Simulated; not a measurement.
**Gd on a Si site in Si, calculated**

Level of theory: PBEsol, collinear spin, scalar-relativistic; plane waves to 420 eV (PAW set soft_2), k-mesh 2×2×2 shifted by half a step.

The relaxed host crystal (Kohn–Sham gap 0.46 eV over the whole zone):

```
CELL_PARAMETERS angstrom
0.00000 2.71692 2.71692
2.71692 0.00000 2.71692
2.71692 2.71692 0.00000
ATOMIC_POSITIONS crystal
Si 0.25000 0.25000 0.25000
Si 0.00000 0.00000 0.00000
```

Supercell of 32 atoms, rows of the matrix [[-1,-1,-1],[-1,-1,3],[-1,3,-1]] times the cell vectors; Gd on a Si site at (0.250, 0.250, 0.250) in fractions of the cell above. Atoms are relaxed at the host's cell; charged cells sit in a uniform background.

The defect was relaxed in the charges 0, -1. Distances from the Gd atom (Å), by shell of the perfect crystal:

| shell | perfect crystal | state A | state B |
| --- | --- | --- | --- |
| 4 Si | 2.35 | 2.74 | 2.71 |

| state | moment of the cell (μB) | moment on Gd (μB) | 4f electrons on Gd | gap of the cell on the mesh (eV) | carriers |
| --- | --- | --- | --- | --- | --- |
| A | 8.00 | 7.03 | 7.1 | 0.00 | in a band of the host or near its edge |
| B | 7.00 | 6.93 | 7.1 | 0.42 | none in the bands |

On this mesh the host's own supercell has a gap of 1.27 eV.

**Question.** Which state has which charge?

**Answer.** A has charge 0; B has charge -1.

**Question.** What do these numbers say about the valence and the carriers?

**Answer.** The moment on Gd matches Gd3+ (4f7) at charge -1. At charge 0 a carrier lies in a band of the host or at its edge (levels aligned by the semicore states), so it isn't shown to be bound to the defect (semilocal functionals spread carriers too far and can miss a bound one), and no level is taken from that state.

No formation energy is given, since the neutral cell holds a carrier in a band.

Relaxed cell at charge -1:

```
Si Gd_Si charge -1
1.0
    -5.4338   -5.4338   -5.4338
     5.4338    5.4338   -5.4338
     5.4338   -5.4338    5.4338
Gd Si
1 31
Direct
  0.5000 0.7500 0.5000
  0.5000 0.4955 0.7534
  0.2455 0.7500 0.7534
  0.5000 0.2500 0.0000
  0.2466 0.4966 0.9920
  0.0000 0.7500 0.0000
  0.5000 0.0034 0.2455
  0.2466 0.2420 0.2466
  0.9920 0.4966 0.2466
  0.7534 0.7500 0.2455
  0.2455 0.0034 0.5000
  0.0000 0.2500 0.5000
  0.7534 0.4955 0.5000
  0.0080 0.0045 0.7545
  0.7545 0.2580 0.7545
  0.7545 0.0045 0.0080
  0.7879 0.7500 0.5000
  0.7531 0.5042 0.7531
  0.5000 0.7500 0.7879
  0.7458 0.2490 0.9990
  0.5000 0.4969 0.0010
  0.2469 0.7500 0.0010
  0.7531 0.0031 0.2542
  0.5000 0.2510 0.2469
  0.2121 0.4621 0.2121
  0.0010 0.7500 0.2469
  0.5000 0.0379 0.5000
  0.2469 0.2510 0.5000
  0.0010 0.4969 0.5000
  0.2542 0.0031 0.7531
  0.9990 0.2490 0.7458
  0.9990 0.9958 0.9990
```

Caveats: Gd without a U keeps its half-filled shell, but its 4f levels lie too near the Fermi level; open f or d shells may hold a state above the lowest; semilocal functionals make gaps too small, which shifts levels too; small supercell, so energies and levels can be off by tenths of an eV; the atoms kept the symmetry of the start, so a distorted state could lie lower.

Timing: 6 of the runs behind this needed 0.85 to 42 s of wall time each (median 2.1 s), on 8 threads of Arm Neoverse V1. Of these: PBEsol cell relaxation (2 atoms), 0.85 s; PBEsol single point (32 atoms), 1.9 s; PBEsol phonon run, 2.4 s; PBEsol relaxation (2 runs, 32 atoms), 28 to 42 s each. Launch command: `dft run input.yaml --threads 8 --pin off --max-ram 16384MiB --backend cpu --events-out ev --progress --plain --runs-dir out`. The times give a sense of scale, and aren't a controlled comparison. The machines were shared, and the program was a development build.
